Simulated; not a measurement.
# HoAu2 (I4/mmm): reference runs

Reference runs on HoAu2: the cell as given.

All numbers are computed with an electronic-structure code; they aren't measurements. Logs are shortened: lines on timing, memory, paths and dates and some standing lists are left out, and cuts for length are marked.

## Step 1: The crystal as given

Symmetry: I4/mmm, No. 139, tetragonal system. Conventional cell: a = 3.677 Å, b = 3.677 Å, c = 8.940 Å, α = 90.00°, β = 90.00°, γ = 90.00°. Around Au (site symmetry 4mm) lie 5 Ho at 2.98 to 3.00 Å and 5 Au at 2.99 Å. Ho (site symmetry 4/mmm) is surrounded by 10 Au at 2.98 to 3.00 Å.

## Step 2: Single point, PBE, collinear spin, ferromagnetic start

The input, input.yaml:

```yaml
crystal:
  lattice:
    - [-1.8385, 1.8385, 4.47]
    - [1.8385, -1.8385, 4.47]
    - [1.8385, 1.8385, -4.47]
  atoms:
    - { symbol: Au, position: [0.667, 0.667, 0.0] }
    - { symbol: Au, position: [0.333, 0.333, 0.0] }
    - { symbol: Ho, position: [0.0, 0.0, 0.0], spin: 4.0 }
hamiltonian:
  xc: pbe
  pseudopotentials: { kind: paw }
magnetization:
  spin_polarized: true
kpoints:
  mp_grid: { grid: [10, 10, 10] }
scf:
  occupations: { method: fermi_dirac, width: 0.05 }
output:
  forces: true
  stress: true
  eigenvalues: true
```

Potentials or basis: built-in PAW.

Command:

```console
$ dft run input.yaml --threads 2 --pin off --max-ram 5120MiB --backend cpu --events-out ev --progress --plain --runs-dir out
```

Output:

```text
Warning: where this run starts from atoms, the 4f shell of Ho (site 2, from 0) starts with a moment of 3.52 μB, by Hund's first rule and in the place of the 4.00 μB that the deck gives it, the electrons of either spin spread evenly over its orbitals. The first iterations hold it so, then one of them chooses the order of the orbitals in the run's own bands; that SCF has its whole band count from the start. To start from spheres of the given moment, with no order chosen, type scf.initial_density.shell_occupations: []
Warning: RAYON_NUM_THREADS=2 ignored (pool sized by the plan → 2); use --threads N
Engine: dft, x86_64-unknown-linux-gnu
Pseudopotentials: kind: paw
Pseudopotential: Au, paw, valence charge 19, recommended cutoff 420 eV (normal), Au.paw
Pseudopotential: Ho, paw, valence charge 21, recommended cutoff 420 eV (normal), Ho.paw
Functional definition: PBE
  parameter kappa = 0.804
  parameter beta = 0.06672455060314922
  exchange = pbe_x(kappa = kappa, mu = beta*pi^2/3)
  correlation = pbe_c(beta = beta)
Crystal: 3 atoms, lattice volume = 60.436 Å³
Basis set: ecut = 420 eV, 1203 PW (Γ), exchange–correlation on 72×72×72 points (8 copies of the dense FFT grid, shifted against one another)
Bands: 38, of which v1, the nominal top of the filled ones, is band 30 counted from 1 (29 counted from 0)
Symmetry: 16 space group operations
Space group: I4/mmm (ITA 139), of the structure as read, at distance tolerance 3.9e-5 Å
Magnetic group: BNS 139.531 (UNI 1191), of the structure as read, at distance tolerance 3.9e-5 Å
k-points: 102 of 1000
Non-local potential: Au, projectors of the file, l = 0: 3, l = 1: 2, l = 2: 2, l = 3: 1
Non-local potential: Ho, projectors of the file, l = 0: 3, l = 1: 2, l = 2: 2, l = 3: 3
PAW form: soft (Blöchl's): semilocal exchange-correlation on the pseudo side does not see the compensation charge
PAW one-centre angular grid: Au, 590 points (default); XC on 64 Gauss nodes
PAW one-centre angular grid: Ho, 590 points (default); XC on 64 Gauss nodes
Initial density: superposition of atomic densities (chi_scale 0.1, normalization cell, long waves kept (reshape's long-wave potential 0.00 eV rms))
Initial wavefunctions: pseudopotential atomic-orbital guess
Functional: x = pbe(κ = 0.804, μ = 0.2195149727645171), c = pbe(β = 0.06672455060314922)
SCF iter   1: F=—  HF=-37660.077974 eV  |F-HF|=—  |Δ(HF+E_count)|=         —  Δρ=1.72e-1 (↑1.50e-1 ↓1.72e-1)  dr2=1.31e2  dr2_m=1.44e-1  M=3.681 μB ∫|m|=3.681 μB  β_m=0.30  ethr=3.10e-3  ⟨swp⟩=4.8  Hψ=32697  notcnv=0  defer=4
preconditioner: auto → Kerker (q_TF=auto, 2.717 Å⁻¹)  [metal: Δε(μ)=0.004 eV  Ē_g=10.953 eV  σ=0.050 eV  W_gap=0.02  n_scr=22 (ndim 8)  ℏωp=30.6 eV  f_vac=0.000  D(μ)=7.05/eV (n_scr^D=102)]
spin=Collinear: Kerker preconditioning applied to the charge; magnetization (m = ρ↑ − ρ↓) channel mixes plain (no charge-response kernel on spin).
SCF iter   2: F=—  HF=-37625.251747 eV  |F-HF|=—  |Δ(HF+E_count)|=    3.48e1  Δρ=5.08e-2 (↑4.82e-2 ↓5.08e-2)  dr2=1.48e1  dr2_m=1.16e-2  M=3.400 μB ∫|m|=3.402 μB  β_m=0.35  ethr=3.10e-3  ⟨swp⟩=4.0  Hψ=20958  notcnv=0  defer=280
SCF iter   3: F=—  HF=-37621.247924 eV  |F-HF|=—  |Δ(HF+E_count)|=    4.00e0  Δρ=3.08e-2 (↑2.46e-2 ↓3.08e-2)  dr2=4.44e0  dr2_m=1.27e-2  M=3.298 μB ∫|m|=3.311 μB  β_m=0.39  ethr=3.10e-3  ⟨swp⟩=3.0  Hψ=15093  notcnv=0  defer=338
SCF iter   4: F=—  HF=-37619.520599 eV  |F-HF|=—  |Δ(HF+E_count)|=    1.73e0  Δρ=1.26e-2 (↑1.21e-2 ↓1.26e-2)  dr2=9.34e-1  dr2_m=3.20e-4  M=3.312 μB ∫|m|=3.338 μB  β_m=0.54  ethr=3.10e-3  ⟨swp⟩=3.3  Hψ=13370  notcnv=0  defer=349
SCF iter   5: F=—  HF=-37620.743604 eV  |F-HF|=—  |Δ(HF+E_count)|=    1.22e0  Δρ=1.56e-2 (↑7.22e-3 ↓1.56e-2)  dr2=2.03e-1  dr2_m=1.67e-2  M=3.378 μB ∫|m|=3.412 μB  β_m=0.77  ethr=1.58e-3  ⟨swp⟩=3.2  Hψ=16804  notcnv=0  defer=344
SCF iter   6: F=—  HF=-37620.032140 eV  |F-HF|=—  |Δ(HF+E_count)|=   7.11e-1  Δρ=1.06e-2 (↑3.13e-3 ↓1.06e-2)  dr2=5.97e-2  dr2_m=1.42e-2  M=3.494 μB ∫|m|=3.522 μB  β_m=0.88  ethr=3.44e-4  ⟨swp⟩=4.4  Hψ=17104  notcnv=0  defer=202
SCF iter   7: F=—  HF=-37619.605223 eV  |F-HF|=—  |Δ(HF+E_count)|=   4.27e-1  Δρ=1.89e-3 (↑1.86e-3 ↓1.89e-3)  dr2=1.48e-2  dr2_m=3.12e-5  M=3.630 μB ∫|m|=3.660 μB  β_m=0.91  ethr=1.01e-4  ⟨swp⟩=3.0  Hψ=17075  notcnv=0  defer=266
SCF iter   8: F=—  HF=-37619.604748 eV  |F-HF|=—  |Δ(HF+E_count)|=   4.75e-4  Δρ=1.02e-3 (↑5.57e-4 ↓1.02e-3)  dr2=1.51e-3  dr2_m=1.50e-4  M=3.622 μB ∫|m|=3.651 μB  β_m=0.95  ethr=2.51e-5  ⟨swp⟩=2.4  Hψ=14772  notcnv=0  defer=281
SCF iter   9: F=—  HF=-37619.600405 eV  |F-HF|=—  |Δ(HF+E_count)|=         —  Δρ=1.72e-2 (↑1.94e-4 ↓1.72e-2)  dr2=1.94e-2  dr2_m=4.09e-2  M=3.647 μB ∫|m|=3.680 μB  β_m=0.95  ethr=2.56e-6  ⟨swp⟩=2.0  Hψ=12972  notcnv=0  defer=296
[... 48 lines left out ...]
SCF iter  26: F=—  HF=-37620.293827 eV  |F-HF|=—  |Δ(HF+E_count)|=   1.53e-5  Δρ=1.36e-5 (↑1.31e-6 ↓1.36e-5)  dr2=1.71e-8  dr2_m=2.33e-8  M=3.670 μB ∫|m|=3.709 μB  β_m=1.00  ethr=4.00e-11  ⟨swp⟩=4.1  Hψ=88435  notcnv=0  defer=1636
SCF iter  27: F=—  HF=-37620.293837 eV  |F-HF|=—  |Δ(HF+E_count)|=   1.02e-5  Δρ=1.10e-5 (↑3.04e-6 ↓1.10e-5)  dr2=2.90e-8  dr2_m=1.53e-8  M=3.670 μB ∫|m|=3.709 μB  β_m=0.48  ethr=2.90e-11  ⟨swp⟩=4.1  Hψ=94990  notcnv=0  defer=1636
SCF iter  28: F=—  HF=-37620.293845 eV  |F-HF|=—  |Δ(HF+E_count)|=   8.08e-6  Δρ=7.37e-6 (↑2.05e-6 ↓7.37e-6)  dr2=1.40e-8  dr2_m=6.40e-9  M=3.669 μB ∫|m|=3.709 μB  β_m=0.93  ethr=2.90e-11  ⟨swp⟩=4.1  Hψ=95828  notcnv=0  defer=1636
SCF iter  29: F=—  HF=-37620.293849 eV  |F-HF|=—  |Δ(HF+E_count)|=   4.13e-6  Δρ=5.84e-6 (↑1.86e-6 ↓5.84e-6)  dr2=1.66e-8  dr2_m=3.94e-9  M=3.669 μB ∫|m|=3.709 μB  β_m=0.96  ethr=2.37e-11  ⟨swp⟩=4.5  Hψ=98552  notcnv=0  defer=1636
SCF iter  30: F=—  HF=-37620.293849 eV  |F-HF|=—  |Δ(HF+E_count)|=   4.91e-8  Δρ=8.13e-6 (↑2.01e-6 ↓8.13e-6)  dr2=1.14e-8  dr2_m=8.51e-9  M=3.669 μB ∫|m|=3.709 μB  β_m=0.96  ethr=2.37e-11  ⟨swp⟩=3.1  Hψ=74322  notcnv=0  defer=1636
SCF iter  31: F=—  HF=-37620.293849 eV  |F-HF|=—  |Δ(HF+E_count)|=   1.50e-7  Δρ=3.95e-6 (↑7.28e-7 ↓3.95e-6)  dr2=3.25e-9  dr2_m=1.97e-9  M=3.669 μB ∫|m|=3.709 μB  β_m=0.98  ethr=1.93e-11  ⟨swp⟩=3.0  Hψ=71872  notcnv=0  defer=1636
SCF iter  32: F=—  HF=-37620.293849 eV  |F-HF|=—  |Δ(HF+E_count)|=   1.31e-8  Δρ=6.09e-6 (↑1.60e-6 ↓6.09e-6)  dr2=9.96e-9  dr2_m=4.28e-9  M=3.669 μB ∫|m|=3.709 μB  β_m=0.99  ethr=5.52e-12  ⟨swp⟩=3.5  Hψ=87624  notcnv=0  defer=1636  recentre
SCF iter  33: F=—  HF=-37620.293850 eV  |F-HF|=—  |Δ(HF+E_count)|=   1.04e-7  Δρ=3.05e-6 (↑1.70e-6 ↓3.05e-6)  dr2=6.03e-9  dr2_m=7.87e-10  M=3.669 μB ∫|m|=3.709 μB  β_m=1.00  ethr=5.52e-12  ⟨swp⟩=3.3  Hψ=90247  notcnv=0  defer=1636
SCF iter  34: F=—  HF=-37620.293850 eV  |F-HF|=—  |Δ(HF+E_count)|=   7.67e-8  Δρ=2.68e-6 (↑5.69e-7 ↓2.68e-6)  dr2=3.30e-9  dr2_m=7.63e-10  M=3.669 μB ∫|m|=3.709 μB  β_m=1.00  ethr=5.52e-12  ⟨swp⟩=3.0  Hψ=80754  notcnv=0  defer=1636
SCF iter  35: F=—  HF=-37620.293850 eV  |F-HF|=—  |Δ(HF+E_count)|=   7.28e-8  Δρ=3.25e-6 (↑6.95e-7 ↓3.25e-6)  dr2=4.94e-9  dr2_m=1.10e-9  M=3.669 μB ∫|m|=3.709 μB  β_m=0.48  ethr=5.52e-12  ⟨swp⟩=3.0  Hψ=71476  notcnv=0  defer=1636
SCF iter  36: F=-37620.293850 eV  HF=-37620.293850 eV  |F-HF|=3.33e-9  |Δ(HF+E_count)|=   1.98e-7  Δρ=2.50e-6 (↑3.36e-7 ↓2.50e-6)  dr2=2.26e-9  dr2_m=7.61e-10  M=3.669 μB ∫|m|=3.709 μB  ethr=5.52e-12  ⟨swp⟩=9.8  Hψ=192091  notcnv=0
SCF 2 converged in 36 iterations: F = -37620.293850 eV  dr2 = 2.26e-9
SCF converged after 36 iterations
Magnetization: 3.6692 μB (31.3346 up, 27.6654 down)
Absolute magnetization: 3.7025 μB (∫|ρ↑−ρ↓|, with the PAW one-centre terms)
Spin contamination: 0.0375 ħ² per cell (⟨S²⟩ above its minimum at these occupations)
Per-site moments (μB) at R_I (Å): [(-0.006639149501326449, 1.2280207499999998), (-0.006639149501326324, 1.22802075), (3.6506125027614384, 1.2280207499999998)]
Free energy (F): -37620.293850 eV
Harris-Foulkes:  -37620.293850 eV  (|F-HF|=3.33e-9)
Internal energy: -37620.256544 eV  (E = F + TS)
E sigma→0 (E₀):  -37620.275197 eV
Entropy (-TS):   -0.037306 eV (-12.435 meV/atom)
Fermi energy:    18.242547 eV
--- Per-component energies (eV) ---
  E_band       = -389.543671
  E_kinetic    = 1585.567771
  E_local      = -7052.597545  (includes V_loc(G=0)·N_el)
  E_nonlocal   = 767.584282
  E_hartree    = 3009.233846
  E_xc         = -654.623402
  E_vxc        = -778.974582  (∫ρ·V_xc dr)
  E_paw        = -26413.270691  (= ΣΔE_a)
  E_vpaw       = -929.596385  (= ΣTr[D̂ρ^β])
  E_aug_tail   = 0.002864  (compensation charges beyond the density's cutoff)
  E_ewald      = -8862.153668
  E_smearing   = -0.037306  (= −TS)
  E_closure    = 0.000000  (closes the sum)
  Σ components = -37620.293850   (vs F -37620.293850, Δ=0.00e0)
--- Forces (eV/Å), atoms counted from 1 ---
  atom   1  Au     0.00589037    -0.00179255    -0.04877162
  atom   2  Au    -0.00589037     0.00179255     0.04877162
  atom   3  Ho     0.00000000     0.00000000     0.00000000
  max |Σ_I F_I| component: 0.00e0 eV/Å
--- Stress (GPa, compression-positive) ---
        6.703915       0.029759      -0.012677
        0.030589       6.701596       0.022156
       -0.011984       0.021733       8.123582
  P = ⅓ Tr σ = 7.1764 GPa (71.764 kbar)
--- Band table (eV; the first three rows and the last of 1008) ---
  k-point 0 ↑: bands = ["-87.5296", "-87.5241", "-39.0052", "-38.9655", "-38.9626", "-38.9405", "-38.9210", "-38.9181", "-29.8582", "-4.8678", "-4.7391", "-4.7350", "9.9663", "12.6358", "13.2309", "13.4457", "13.4973", "13.8171", "13.9223", "13.9251", "13.9690", "14.0111", "14.8117", "14.9041", "14.9542", "15.0019", "15.3188", "15.7881", "15.9292", "16.0376", "17.5298", "20.0961", "20.4453", "20.4950", "20.5021", "23.6610", "26.9175", "27.9003"]
  k-point 1 ↑: bands = ["-87.5294", "-87.5243", "-39.0051", "-38.9652", "-38.9635", "-38.9373", "-38.9253", "-38.9180", "-29.8561", "-4.8616", "-4.7659", "-4.7578", "10.2684", "12.7181", "13.1336", "13.4114", "13.4302", "13.6788", "13.8649", "13.9228", "13.9331", "14.2240", "14.8775", "14.9257", "14.9857", "14.9908", "15.2954", "15.8014", "15.9216", "15.9498", "17.7999", "19.4410", "20.1898", "20.2640", "22.2091", "23.2367", "26.3982", "26.8786"]
  k-point 2 ↑: bands = ["-87.5289", "-87.5248", "-39.0045", "-38.9663", "-38.9630", "-38.9370", "-38.9301", "-38.9177", "-29.8506", "-4.8475", "-4.8303", "-4.8165", "11.0219", "12.7966", "12.9455", "13.1643", "13.5472", "13.5996", "13.9007", "13.9428", "13.9575", "14.4743", "14.9036", "14.9326", "14.9602", "15.1116", "15.3110", "15.7830", "15.8883", "15.9055", "18.2847", "19.1239", "19.5838", "20.5585", "21.8899", "23.3316", "25.3615", "26.4720"]
  k-point 503 ↓: bands = ["-87.5307", "-87.5274", "-38.9828", "-38.9708", "-38.9701", "-38.9690", "-38.9195", "-38.9178", "-28.2721", "-3.7923", "-3.5972", "-3.5951", "11.8795", "12.2175", "12.2850", "13.0830", "13.3759", "13.3782", "13.3997", "14.3752", "14.5283", "14.5295", "14.7502", "15.4486", "17.5725", "17.5987", "17.6527", "18.2820", "18.8781", "18.9182", "18.9433", "20.3879", "22.8378", "23.1235", "23.1274", "23.2405", "23.2587", "24.1915"]
```

Wall time 5.2 min (2 threads of AMD EPYC 7B13 (Zen 3), shared host); peak memory 1.5 GiB.

What came out:

```
Free energy            : -37620.2938 eV
Pressure               : 7.2 GPa
Band gap on the k mesh : none (metal or under the smearing width)
Net moment             : 3.67 μB per cell
Absolute moment        : 3.70 μB per cell
Site moments           : Au -0.01; Ho +3.65 μB
```

Caveat: the magnetic or orbital state may not be the lowest; without U or exact exchange the f levels are misplaced, which can close gaps and shift moments and volumes. The state reached can hang on the start; a lower one may exist.
